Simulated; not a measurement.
Wanted: the native input for a run.

```
Task                : single point
Functional          : PBE
Potentials or basis : built-in PAW
Cutoff              : 420 eV (not typed: the program's choice for these potentials)
k mesh              : 8 × 8 × 6
Occupations         : fermi-dirac, width 0.05 eV
Spin                : collinear spin, ferromagnetic start
Starting moments    : [0.0, 0.0, 1.0, 1.0, 1.0, 1.0] μB
```

Ni2Ge:

```
Ge Ni
1.0
     3.97981    0.00000    0.00000
    -1.98991    3.44662    0.00000
     0.00000    0.00000    5.02388
Ge Ni
2 4
Direct
  0.33578 0.66886 0.25035
  0.66341 0.33394 0.74697
  0.00439 0.99914 0.50655
  0.00266 0.01540 0.00303
  0.32995 0.66335 0.75390
  0.66292 0.32681 0.25263
```

The cell comes from a database or a generator and needn't be the stable form of this composition.

The cell isn't the ideal one: atoms moved at random, drawn with an rms of 0.05 Å.

One way to write it, as run:

input.yaml

```yaml
crystal:
  lattice:
    - [3.9798102787, 0.0, 0.0]
    - [-1.9899051393, 3.4466168036, 0.0]
    - [0.0, 0.0, 5.02387811]
  atoms:
    - { symbol: Ge, position: [0.33578, 0.668856, 0.250348] }
    - { symbol: Ge, position: [0.663411, 0.33394, 0.746975] }
    - { symbol: Ni, position: [0.00439, -0.000859, 0.506548], spin: 1.0 }
    - { symbol: Ni, position: [0.002657, 0.015398, 0.003026], spin: 1.0 }
    - { symbol: Ni, position: [0.329954, 0.663352, 0.7539], spin: 1.0 }
    - { symbol: Ni, position: [0.662922, 0.326811, 0.252632], spin: 1.0 }
hamiltonian:
  xc: pbe
  pseudopotentials: { kind: paw }
magnetization:
  spin_polarized: true
kpoints:
  mp_grid: { grid: [8, 8, 6] }
scf:
  occupations: { method: fermi_dirac, width: 0.05 }
output:
  forces: true
  stress: true
  eigenvalues: true
```

Potentials or basis: built-in PAW.

Launch:

```sh
$ dft run input.yaml --threads 2 --pin off --max-ram 5120MiB --backend cpu --events-out ev --progress --plain --runs-dir out
```

It gave:

```yaml
Pressure: 7.8 GPa
Largest_force: 0.425 eV/Å
Band_gap_on_the_k_mesh: none (metal or under the smearing width)
Net_moment: 0.00 μB per cell
Absolute_moment: 0.00 μB per cell
```

Caveat: the starting moments weren't kept.

Wall time 5.1 min on 2 threads of Arm Neoverse N1, with other jobs on the host, peak memory 1.3 GiB.
